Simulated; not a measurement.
# Calculated gradients around a point defect for GaAs with Al replacing Ga

Defect: Al replacing Ga, neutral cell, 54 atoms; a supercell of GaAs (zinc blende type, F-43m) built from an entry of the Crystallography Open Database (COD), with the ions relaxed around the defect (PBE).

```
Al Ga As
1.0
     0.00000    8.48055    8.48055
     8.48055    0.00000    8.48055
     8.48055    8.48055    0.00000
Al Ga As
1 26 27
Direct
  0.00000 0.00000 0.00000
  0.00007 0.00007 0.33323
  0.00007 0.00007 0.66663
  0.00007 0.33323 0.00007
  0.00003 0.33332 0.33332
  0.00007 0.33323 0.66663
  0.00007 0.66663 0.00007
  0.00007 0.66663 0.33323
  0.00003 0.66666 0.66666
  0.33323 0.00007 0.00007
  0.33332 0.00003 0.33332
  0.33323 0.00007 0.66663
  0.33332 0.33332 0.00003
  0.33332 0.33332 0.33332
  0.33334 0.33334 0.66666
  0.33323 0.66663 0.00007
  0.33334 0.66666 0.33334
  0.33334 0.66666 0.66666
  0.66663 0.00007 0.00007
  0.66663 0.00007 0.33323
  0.66666 0.00003 0.66666
  0.66663 0.33323 0.00007
  0.66666 0.33334 0.33334
  0.66666 0.33334 0.66666
  0.66666 0.66666 0.00003
  0.66666 0.66666 0.33334
  0.66666 0.66666 0.66666
  0.08314 0.08314 0.08314
  0.08329 0.08329 0.41671
  0.08314 0.08314 0.75059
  0.08329 0.41671 0.08329
  0.08329 0.41671 0.41671
  0.08333 0.41662 0.75003
  0.08314 0.75059 0.08314
  0.08333 0.75003 0.41662
  0.08333 0.75003 0.75003
  0.41671 0.08329 0.08329
  0.41671 0.08329 0.41671
  0.41662 0.08333 0.75003
  0.41671 0.41671 0.08329
  0.41666 0.41666 0.41666
  0.41666 0.41666 0.75002
  0.41662 0.75003 0.08333
  0.41666 0.75002 0.41666
  0.41662 0.75003 0.75003
  0.75059 0.08314 0.08314
  0.75003 0.08333 0.41662
  0.75003 0.08333 0.75003
  0.75003 0.41662 0.08333
  0.75002 0.41666 0.41666
  0.75003 0.41662 0.75003
  0.75003 0.75003 0.08333
  0.75003 0.75003 0.41662
  0.75000 0.75000 0.75000
```

Atom numbers follow the list; atoms alike are taken as one site, whose name carries the number of the first.

The defect sits at fractional position (0.0000, 0.0000, 0.0000).

Computed with an electronic-structure code: DFT, PBE, plane waves and PAW (field gradients read without the response of the frozen cores, which leaves them typically 4 to 6 % off), scalar-relativistic, 420 eV cutoff, Γ-centred 3×3×3 k-points, Fermi–Dirac smearing 0.01 eV.

Conventions: |V_zz| ≥ |V_yy| ≥ |V_xx|, η = (V_xx − V_yy)/V_zz, C_Q = eQV_zz/h.

Moments used: Q(27Al) = 146.6 mb; Q(75As) = 311.0 mb; Q(69Ga) = 171.0 mb.

(1) List the sites by distance from the defect with their parameters.

Answers

(1) The run is not spin-polarised.

```json
{"site": "Al", "atoms alike": "1", "distance (Å)": "0.00", "V_zz (10²¹ V/m²)": "0.00", "η": "–", "C_Q (MHz)": "0"}
{"site": "As28", "atoms alike": "4", "distance (Å)": "2.44", "V_zz (10²¹ V/m²)": "-4.39", "η": "0.00", "C_Q (MHz)": "-33.0"}
{"site": "Ga2", "atoms alike": "12", "distance (Å)": "4.00", "V_zz (10²¹ V/m²)": "0.092", "η": "0.42", "C_Q (MHz)": "0.379"}
{"site": "As33", "atoms alike": "12", "distance (Å)": "4.69", "V_zz (10²¹ V/m²)": "-0.032", "η": "0.81", "C_Q (MHz)": "-0.244"}
{"site": "Ga15", "atoms alike": "6", "distance (Å)": "5.65", "V_zz (10²¹ V/m²)": "0.005", "η": "0.28", "C_Q (MHz)": "0.022"}
{"site": "As29", "atoms alike": "6", "distance (Å)": "6.16", "V_zz (10²¹ V/m²)": "-0.051", "η": "0.27", "C_Q (MHz)": "-0.386"}
{"site": "Ga9", "atoms alike": "4", "distance (Å)": "6.92", "V_zz (10²¹ V/m²)": "<0.005", "η": "–", "C_Q (MHz)": "≈0"}
{"site": "As54", "atoms alike": "1", "distance (Å)": "7.34", "V_zz (10²¹ V/m²)": "0.00", "η": "–", "C_Q (MHz)": "0"}
```

The nearest sites are listed, then the nearest (where missing) and the farthest of each element: 8 of 10 sites, with |V_zz| up to 0.006 on the others.

In the pure host every site is cubic and has no gradient, so all of these come from the defect and its images; values under about 0.05 can also be noise of the relaxation.

The impurity has 4 As at 2.44 Å.

The defect repeats with the cell of 54 atoms, so it feels its images. As29, Ga9 and As54 lie about as near to a second image as to the first, so V_zz and η there (zeros too) aren't those beside a lone defect. The relaxation keeps the site symmetry -43m of the start, so the impurity can't leave its site; a start off the site could end lower. With a gap of 0.6 eV on this mesh, small gradients can still move by 0.1 × 10²¹ V/m² or more as the k-mesh gets denser.

The relaxation (2 steps) took 3.1 min of wall time (12 min of CPU time) and 5.4 GiB at its peak, on 4 threads of Intel Xeon Platinum 8259CL CPU @ 2.50GHz (Skylake/Cascade Lake) (x86_64; 8 cores open to the job, memory cap 8.0 GiB, no GPU), a shared host with a load of 0.5 a core.
